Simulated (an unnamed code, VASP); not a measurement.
**Cross-check of Ti31H2O64 (V_Ti-H2) between VASP and the unnamed code**

Aim: how closely do two programs agree when they are given the same cell, functional and k mesh? The cell is taken from a series of runs on this material, whose earlier steps may have relaxed, scaled, displaced or heated it; both programs get it as it stands.

Main program and level: unnamed code; plane waves, with VASP 6.6.1 beside it; HSE06.

### 1. Starting point

The cell holds 97 atoms: 31 Ti, 64 O and 2 H. Cell: a = 10.684 Å, b = 10.684 Å, c = 9.593 Å, α = 90.0°, β = 90.0°, γ = 90.0°. It derives from TiO2 (TiO2 (I4_1/amd)). Nearest the centre at fractional (0.500, 0.750, 0.500): H96 at 1.37 Å, H97 at 1.40 Å, O80 at 1.94 Å, O51 at 1.96 Å, O89 at 1.98 Å, O58 at 1.99 Å, O93 at 2.27 Å, O85 at 2.29 Å. The cell carries charge −2.

### 2. The unnamed code: single point, HSE06

The unnamed code runs on its PAW soft_1 files.

A single point takes one fixed geometry, so differences don't come from the geometry; what else differs is listed under the comparison.

The input, input.yaml:

```yaml
crystal:
  checkpoint: "../qm2_M2.hrelax.run"
  host: checkpoint
total_charge: -2
basis:
  ecutwfc: 420
  xc_grid: 2
hamiltonian:
  xc: hse06
  pseudopotentials: { kind: paw, paw: { folder: soft_1 } }
kpoints:
  mp_grid: { grid: [1, 1, 1] }
magnetization:
  spin_polarized: true
  initial_magnetization: 2
  spin_locking: { lock_magnetization: hard }
scf:
  occupations: { method: fermi_dirac, width: 0.01 }
  max_iter: 80
output:
  forces: true
  charged_corrections:
    epsilon: [6.86, 6.86, 6.3]
    static_epsilon: [65.68, 65.68, 30.22]
    defect_position: [0.5, 0.75, 0.5]
  eigenvalues: true
  eigenstates: { localisation: true }
  efg: {}
checkpoint:
  read: "../qm2_M2.hrelax.run"
  write: "../qm2_M2.hyb.run"
  compress: false
  write_wavefunctions: false
  write_every: 100000
```

Command:

```sh
dft run input.yaml --threads 32 --pin off --max-ram 131891MiB --backend cuda --events-out ev --progress --plain --runs-dir out
```

Numbers of over 12 decimals in the logs are rounded to 6 here.

The program printed:

```text
Warning: checkpoint.read: spin seed differs: saved <digest>, current <digest>; the loaded state replaces the seed-built initial guess (but the starting_ns of a DFT+U solve that opens without the state's occupation matrices), so the run may converge into the producing seed's basin, or, where the symmetry group that follows from this deck's starting moments and starting_ns does not hold the saved magnetisatio
Warning: checkpoint.read: where the exact-exchange loop starts from the saved orbitals it accepts no state on its first cycle, because this run fills its levels by another recipe than the state's run did (scf.occupations, or the total moment that magnetization.spin_locking.lock_magnetization: hard holds), or the state does not say by which it was filled: a small first step does not show that the loop stands at its ow
crystal.checkpoint: the structure is that of <dir>, a `relax` run, at its step 5: its result, under hse06 at a charge of -2 e; 97 atoms read, 0 with a starting moment; crystal.structure_sha256 for this input is
exact exchange: scf.exx.singularity resolves to wigner_seitz, which cuts the screened interaction at the faces of the exchange supercell's Wigner-Seitz cell, so that each pair interacts once, at the shortest of its separations (the periodic images that this leaves out come, for a point-like exchange hole, to about 0.006 eV on a filled level). The cut falls within the interaction's reach, and what an exchange supercel
Engine: dft, aarch64-unknown-linux-gnu
Pseudopotentials: kind: paw
Pseudopotential: Ti, paw, valence charge 12, recommended cutoff 420 eV (normal), soft_1/Ti.paw
Pseudopotential: O, paw, valence charge 6, recommended cutoff 420 eV (normal), soft_1/O.paw
Pseudopotential: H, paw, valence charge 1, recommended cutoff 420 eV (normal), soft_1/H.paw
Functional definition: HSE06
  parameter a = 0.25
  parameter omega = 0.11/bohr
  exchange = pbe_x - a*pbe_x_sr(omega) + a*exact_x_sr(omega)
  correlation = pbe_c
[...]
Crystal: 97 atoms, lattice volume = 1094.952 Å³
Basis set: ecut = 420 eV, 21333 PW (Γ), exchange–correlation on 144×144×144 points (8 copies of the dense FFT grid, shifted against one another)
Bands: 478, of which v1, the nominal top of the filled ones, is band 380 counted from 1 (379 counted from 0)
Symmetry: 1 space group operations
Space group: P1 (ITA 1), of the structure as read, at distance tolerance 1.0e-4 Å
Magnetic group: BNS 1.1 (UNI 1), of the structure as read, at distance tolerance 1.0e-4 Å
k-points: 1
Non-local potential: Ti, projectors of the file, l = 0: 3, l = 1: 2, l = 2: 3, l = 3: 1
Non-local potential: O, projectors of the file, l = 0: 2, l = 1: 2, l = 2: 1
Non-local potential: H, projectors of the file, l = 0: 2, l = 1: 1
PAW form: soft (Blöchl's): semilocal exchange-correlation on the pseudo side does not see the compensation charge
PAW frozen core: Ti, regenerated for the run's functional, and the local potential with it (the file was generated under x = pbe(κ = 0.804, μ = 0.219515), c = pbe(β = 0.066725))
PAW frozen core: O, regenerated for the run's functional, and the local potential with it (the file was generated under x = pbe(κ = 0.804, μ = 0.219515), c = pbe(β = 0.066725))
PAW one-centre angular grid: Ti, 590 points (default); XC on 64 Gauss nodes
PAW one-centre angular grid: O, 110 points (default); XC on 96 Gauss nodes
PAW one-centre angular grid: H, 110 points (default); XC on 64 Gauss nodes
Initial density: read from a saved state, or passed on in memory by an earlier SCF of this step, an earlier step, the calling program or the single point that the run made first
Stability of the state it starts from, as read at its close in the collinear treatment: not read, because the functional holds exact exchange (a hybrid, or Hartree-Fock), whose exchange loop this test does not read (fock_operator); its run was given moments
Starting moments: Σ|m| = 2 μB on 97 of 97 sites; this step starts from the density that it was given
Initial wavefunctions: those read from a saved state, or passed on in memory by an earlier step or the calling program
[...]
SCF 1 converged in 8 iterations: F = -113922.079487 eV  dr2 = 9.91e-8
[...]
hybrid outer 1: dexx = +5.029e-7 eV, tail = 3.01e-7 eV
[...]
SCF 2 converged in 10 iterations: F = -113922.079487 eV  dr2 = 3.23e-10
  Residual-converged pass: ⟨swp⟩=3.0  Hψ=2058  notcnv=0  max |occ|·‖R‖ = 2.4e-7 eV (tolerance 2.7e-7 eV)  dr2=3.85e-10  dr2_m=5.97e-11  dr2_onsite=2.76e-11  max |Δocc| = 7.1e-23
hybrid outer 2: dexx = +9.356e-7 eV, tail = 2.51e-9 eV, Δε = 1.06e-4 eV (about 9.73e-6 eV left of the loop's levels), ΔF = 5.98e-4 eV/Å (tail 7.83e-5)
WARN: the filled states extend beyond the cell (their overlap across the Brillouin zone is 0.014, against 0 in a metal and nearly 1 for localised states). With one k-point a hybrid's gap, moments and forces can then be wrong. Use a denser k-mesh, or a larger cell for a defect
this state was not tested for a lower state beside it, because the functional holds exact exchange (a hybrid, or Hartree-Fock), whose exchange loop this test does not read (fock_operator); the stability check (scf.self_checks: high) cannot read this state: a pseudopotential is PAW: the check reads norm-conserving sets alone
hybrid SCF converged: 2 outer / 18 inner (+0 warm-up), last move |dexx| = 9.36e-7 eV, tail = 2.51e-9 eV
Magnetization: 2.0000 μB (381.0000 up, 379.0000 down)
Absolute magnetization: 2.6346 μB (∫|ρ↑−ρ↓|, with the PAW one-centre terms)
Spin contamination: 0.0116 ħ² per cell (⟨S²⟩ above its minimum at these occupations)
Per-site moments (μB) at R_I (Å): [(0.057602, 0.794229), (0.00433055, 0.772501), (0.00465176, 0.780388), (0.058160, 0.794170), (0.020047, 0.785859), (0.012312, 0.777537), (0.015414, 0.791816), (0.023069, 0.796111), (-0.00113837, 0.780387910
Free energy (F): -113922.079487 eV
Frozen-core exchange: fock
Harris-Foulkes:  -113922.079487 eV  (|F-HF|=2.04e-10)
Internal energy: -113922.079487 eV  (E = F + TS)
E sigma→0 (E₀):  -113922.079487 eV
Fermi energy:    8.862302 (↑ 9.698916, ↓ 7.134998) eV
--- Per-component energies (eV) ---
  E_band       = -9092.203207
  E_kinetic    = 19565.390750
  E_local      = -58923.400052  (includes V_loc(G=0)·N_el)
  E_nonlocal   = 4964.084997
  E_hartree    = 22694.474263
  E_xc         = -6630.300175
  E_vxc        = -8322.180108  (∫ρ·V_xc dr)
  E_exx        = -2482.827490  (= α·E_x^exact, valence–valence)
  E_paw        = -41757.489086  (= ΣΔE_a)
  E_vpaw       = -6799.437112  (= ΣTr[D̂ρ^β])
  E_aug_tail   = 0.044911  (compensation charges beyond the density's cutoff)
  E_ewald      = -51345.021301
  E_core_change = -7.036305  (= ΣΔE_core)
  E_smearing   = -0.000000  (= −TS)
  E_closure    = -0.000000  (closes the sum)
  E_deformation_potential = -33.724555  (in the stress; not in F)
  Σ components = -113922.079487   (vs F -113922.079487, Δ=0.00e0)
--- Forces (eV/Å), atoms counted from 1 ---
  atom   1  Ti     0.00522494    -0.00365511    -0.00332978
  atom   2  Ti     0.00643465    -0.01305561    -0.00773720
  atom   3  Ti     0.00636352     0.00588437    -0.00474829
  atom   4  Ti     0.00668471     0.00262563     0.00119337
  atom   5  Ti     0.00343202     0.00271175    -0.01265807
  atom   6  Ti    -0.00511127     0.00697821     0.00759059
  [... 91 more lines of this table ...]
  max |Σ_I F_I| component: 2.46e-5 eV/Å
--- PAW observables at the nuclei: V_zz in 10²¹ V/m², potentials from the cell's mean, atoms counted from 1 ---
  atom   1  Ti V_zz =    +1.614332   η = 0.1394   by run symmetry: allowed
            electrostatic potential = -2524.284348 V   contact ρ = 57394.896350 e/Å³   contact ρ_s (e/Å³): all electrons -0.090382, valence +0.027639
  atom   2  Ti V_zz =    -1.530290   η = 0.5074   by run symmetry: allowed
            electrostatic potential = -2524.257059 V   contact ρ = 57395.803525 e/Å³   contact ρ_s (e/Å³): all electrons -0.008737, valence +0.000472
  atom   3  Ti V_zz =    -1.201396   η = 0.5218   by run symmetry: allowed
            electrostatic potential = -2524.120265 V   contact ρ = 57395.625351 e/Å³   contact ρ_s (e/Å³): all electrons -0.008571, valence +0.001211
  [... 188 more lines of this table ...]
--- Charged-cell corrections in eV (Makov–Payne, q = -2.000 e, ε = [6.860, 6.860, 6.300] of the electrons, [65.680, 65.680, 30.220] with the ions) ---
  F (periodic)     = -113922.079487  (uncorrected; the corrections below are reported, never added to it)
  E_corr1          = +1.187237  (monopole, q²α_M/2ε̄L, of the cell on which ε is isotropic)
  F Makov-Payne    = n/a  (the rows are of the electrons' constant alone; dft place-levels tells what screens the charge)
  no potential alignment in this run, which stands beside a crystal: run the host's input off dft write-host-input, and read the two finished runs by dft place-levels (neither reads a slab, a wire or a sheet, whose cell leaves a vacuum)
--- Band table (eV) ---
  k-point 0 ↑: bands = ["-54.6620", "-54.6330", "-54.6293", "-54.6155", "-54.6123", "-54.6085", "-54.5963", "-54.5841", "-54.5830", "-54.5807", "-54.5718", "-54.5660", "-54.5526", "-54.5379", "-54.523
  k-point 0 ↓: bands = ["-54.6538", "-54.6244", "-54.6189", "-54.5915", "-54.5886", "-54.5858", "-54.5718", "-54.5495", "-54.5429", "-54.5423", "-54.5417", "-54.5270", "-54.5267", "-54.5247", "-54.519
```

Elapsed: 18 s, on 1 × NVIDIA GB200 with 32 threads of Arm Neoverse V2, shared host; peak memory 2.9 GiB.

### 3. VASP: single point, HSE06

The same cell, functional, mesh and smearing now go to VASP, with its own data sets.

Lines of VASP's logs that name or quote its potential files are left out.

The run reads the wave functions of an earlier VASP run, which isn't shown here.

The input, INCAR:

```
SYSTEM = Ti31H2O64
PREC = Accurate
ENCUT = 520
EDIFF = 1E-06
NELM = 100
ISMEAR = -1
SIGMA = 0.01
LREAL = Auto
ALGO = Normal
LHFCALC = .TRUE.
AEXX = 0.25
GGA = PE
HFSCREEN = 0.208
LASPH = .TRUE.
NELECT = 760
NBANDS = 447
ISPIN = 2
MAGMOM = 0.06 0 0 0.06 0.02 0.01 0.02 0.02 0.06 0 0 0.06 0.02 0.02 0.01 0.02 0.06 0 0 0.06 0.02 0.01 0.01 0.02 0.06 -0.02 0.06 0.01 0.02 0.02 0.02 -0 -0.01 -0.01 -0 -0 -0 -0 -0 -0.01 -0 -0 -0.01 -0 -0 -0 -0 0 -0.01 -0.01 -0 -0 -0 -0 -0 -0.01 -0 0 -0.01 -0 -0 -0 -0 0 -0.01 -0.01 -0 -0 -0 -0 -0 -0.01 0.05 -0 -0.01 -0 -0 -0 -0 0.68 -0.01 -0.01 -0 0.01 -0 -0 -0 -0.01 0.01 0.02 -0.01 -0 0 0.02 -0 -0 0
LMAXMIX = 4
PRECFOCK = Fast
LORBIT = 11
LWAVE = .FALSE.
LCHARG = .FALSE.
ISIF = 2
NUPDOWN = 2
```

The input, POSCAR:

```
Ti31H2O64
1.0
    7.5544556283      7.5544556283      0.0000000000
   -7.5544556283      7.5544556283      0.0000000000
    0.0000000000      0.0000000000      9.5930938415
Ti O H
31 64 2
Direct
    0.9998800000      0.9997000000      0.9997200000
    0.9980200000      0.2447400000      0.5014600000
    0.2492400000      0.0035500000      0.4980100000
[... 7 atom lines left out ...]
    0.2447800000      0.4939600000      0.5022600000
[... 3 atom lines left out ...]
    0.3807400000      0.6323300000      0.7537200000
    0.3833600000      0.8672300000      0.2465700000
[... 2 atom lines left out ...]
    0.7444800000      0.9952300000      0.5047400000
[... 6 atom lines left out ...]
    0.7580700000      0.4952000000      0.5002000000
[... 1 atom line left out ...]
    0.6208000000      0.6299800000      0.2401100000
    0.6192800000      0.8693200000      0.7434400000
[... 1 atom line left out ...]
    0.8740600000      0.8760400000      0.2505600000
[... 3 atom lines left out ...]
    0.3736000000      0.3738000000      0.4558900000
[... 2 atom lines left out ...]
    0.2515500000      0.9990100000      0.7062200000
[... 3 atom lines left out ...]
    0.3740200000      0.1271400000      0.5441200000
[... 3 atom lines left out ...]
    0.2459300000      0.9974800000      0.2961300000
[... 1 atom line left out ...]
    0.1228200000      0.6229700000      0.4574500000
[... 1 atom line left out ...]
    0.3720700000      0.6219100000      0.9609200000
    0.3845500000      0.8856400000      0.4520400000
[... 2 atom lines left out ...]
    0.2444300000      0.4999800000      0.7046900000
    0.2499000000      0.7495100000      0.2071700000
[... 1 atom line left out ...]
    0.1271500000      0.8742400000      0.5428500000
    0.3761300000      0.6173400000      0.5488100000
    0.3737100000      0.8761100000      0.0407800000
[... 2 atom lines left out ...]
    0.2497300000      0.4997400000      0.2937500000
    0.2474300000      0.7487700000      0.7952600000
    0.6254000000      0.1267300000      0.4571200000
[... 3 atom lines left out ...]
    0.4986400000      0.0028400000      0.2048600000
[... 1 atom line left out ...]
    0.7536800000      0.0009100000      0.7085200000
[... 2 atom lines left out ...]
    0.6226000000      0.3795600000      0.5422800000
[... 2 atom lines left out ...]
    0.5013100000      0.0013700000      0.7931600000
[... 1 atom line left out ...]
    0.7479700000      0.9984900000      0.2938200000
[... 1 atom line left out ...]
    0.6113200000      0.6110000000      0.4588800000
    0.6272500000      0.8771500000      0.9610800000
[... 1 atom line left out ...]
    0.8747100000      0.8752000000      0.4570500000
    0.5008100000      0.4973200000      0.2065200000
    0.4984700000      0.7483900000      0.7390100000
    0.7515800000      0.4987400000      0.7079100000
    0.7533300000      0.7478300000      0.2063300000
    0.6267300000      0.6226400000      0.0403400000
    0.6224900000      0.8811800000      0.5493400000
    0.8696000000      0.6283900000      0.5421100000
[... 1 atom line left out ...]
    0.4978400000      0.4966200000      0.7952400000
    0.5034700000      0.7501800000      0.2637100000
    0.7518600000      0.4996500000      0.2975800000
    0.7508800000      0.7509500000      0.7935300000
    0.4571700000      0.6296200000      0.5032100000
    0.4669100000      0.8766700000      0.4964200000
```

The input, KPOINTS:

```
Automatic mesh
0
Gamma
1 1 1
0 0 0
```

Potentials, in the order of the species: Ti_sv, O and H (PBE family, release 64).

Command:

```sh
export OMP_NUM_THREADS=4
mpirun -np 1 vasp_gam
```

The program printed:

```text
[banner, memory and clock lines left out]
running    1 mpi-ranks, on    1 nodes
[...]
Offloading initialized ...    1 GPUs detected
[...]
LDA part: xc-table for (Slater+PW92), standard interpolation
 found WAVECAR, reading the header
 POSCAR, INCAR and KPOINTS ok, starting setup
[...]
reading WAVECAR
 the WAVECAR file was read successfully
 initial charge from wavefunction
 entering main loop
       N       E                     dE             d eps       ncg     rms          rms(c)
DAV:   1    -0.104421758973E+04   -0.10442E+04   -0.59496E+01  1984   0.171E+01    0.184E+01
DAV:   2    -0.104241362860E+04    0.18040E+01   -0.13563E+01  2456   0.118E+01    0.747E+00
DAV:   3    -0.104254972431E+04   -0.13610E+00   -0.57762E+00  2552   0.541E+00    0.436E+00
DAV:   4    -0.104252485303E+04    0.24871E-01   -0.84764E-01  2410   0.234E+00    0.237E+00
[...]
DAV:  16    -0.104250880241E+04   -0.22504E-05   -0.15861E-06  1282   0.297E-03    0.795E-03
DAV:  17    -0.104250880370E+04   -0.12898E-05   -0.90965E-07  1194   0.221E-03    0.531E-03
DAV:  18    -0.104250880446E+04   -0.75533E-06   -0.61058E-07  1193   0.180E-03
   1 F= -.10425088E+04 E0= -.10425088E+04  d E =-.540425E-12  mag=     1.9998
```

Parts of OUTCAR (step 3):

```text
  FREE ENERGIE OF THE ION-ELECTRON SYSTEM (eV)
  ---------------------------------------------------
  free  energy   TOTEN  =     -1042.5088044597 eV

  energy  without entropy=    -1042.5088044597  energy(sigma->0) =    -1042.50880446

 magnetization (x)
# of ion       s       p       d       tot
------------------------------------------
    1        0.001   0.001   0.077   0.079
    2        0.000   0.000   0.006   0.007
    3        0.000   0.000   0.007   0.007
    4        0.001   0.001   0.078   0.079
    5        0.000   0.000   0.028   0.028
    6        0.000   0.000   0.017   0.018
    7        0.000   0.000   0.021   0.022
    8        0.000   0.000   0.031   0.032
    9        0.001   0.001   0.075   0.076
   10        0.000   0.000   0.006   0.006
   11        0.000   0.000   0.006   0.006
   12        0.001   0.001   0.082   0.083
   13        0.000   0.000   0.032   0.033
[...]
--------------------------------------------------
tot          0.012   0.593   1.036   1.641
```

The cell holds one magnetic atom, so no antiferromagnetic order fits into it.

### 4. Side by side

Known differences besides the potentials themselves: exact exchange at q = 0 is treated differently, which shows on coarse meshes; VASP keeps PBE cores, the unnamed code makes them for the functional; the cutoff is 420 eV in the unnamed code and 520 eV in VASP (PREC = Accurate, projectors in real space); VASP takes a coarser grid for exact exchange (PRECFOCK = Fast); site moments are counted in spheres of each program's own size. Total energies have different zeros and are not compared.

Both answers:

```csv
quantity,unnamed code,VASP,difference
"total moment, fixed by the input (μB)",2.00,2.00,0.00
moment on O80 (μB),0.69,0.72,-0.03
moment on Ti12 (μB),0.06,0.08,-0.02
moment on Ti25 (μB),0.06,0.08,-0.02
moment on Ti17 (μB),0.06,0.08,-0.02
moment on Ti27 (μB),0.06,0.08,-0.02
moment on Ti4 (μB),0.06,0.08,-0.02
moment on Ti1 (μB),0.06,0.08,-0.02
moment on Ti9 (μB),0.06,0.08,-0.02
```

The largest component of a force difference here is 94 meV/Å. The cell carries a charge of -2 e against a uniform background, so its pressure also hangs on how the neutralising background is counted, and in a defect's cell a gap may be the spacing between its levels.

### 5. Summary of results

```
r.m.s. force difference (single point, HSE06) : 20 meV/Å
```

The r.m.s. force difference is 20 meV/Å (single point, HSE06), beyond the 12 meV/Å picked in this series as the mark of a large difference. What causes the difference of the single point, HSE06 pair stays open here. Such differences can come from data sets, numerical settings and the points named under the comparisons, not from the functional's error against experiment.

[Lines on the potential files, build, host, timing and source positions are cut from VASP's logs without a mark.]

[Logs are printed without paths, hosts, clocks, repeated set-up lines and the standing remarks that a program may print on its own settings, such as how far it seeks lower states.]

[Hosts, paths, dates, database ids (printed as entryN), source tags and the programs' standing remarks are cut or masked in the printed files.]

[VASP runs that did not converge can be left out without a line of their own.]
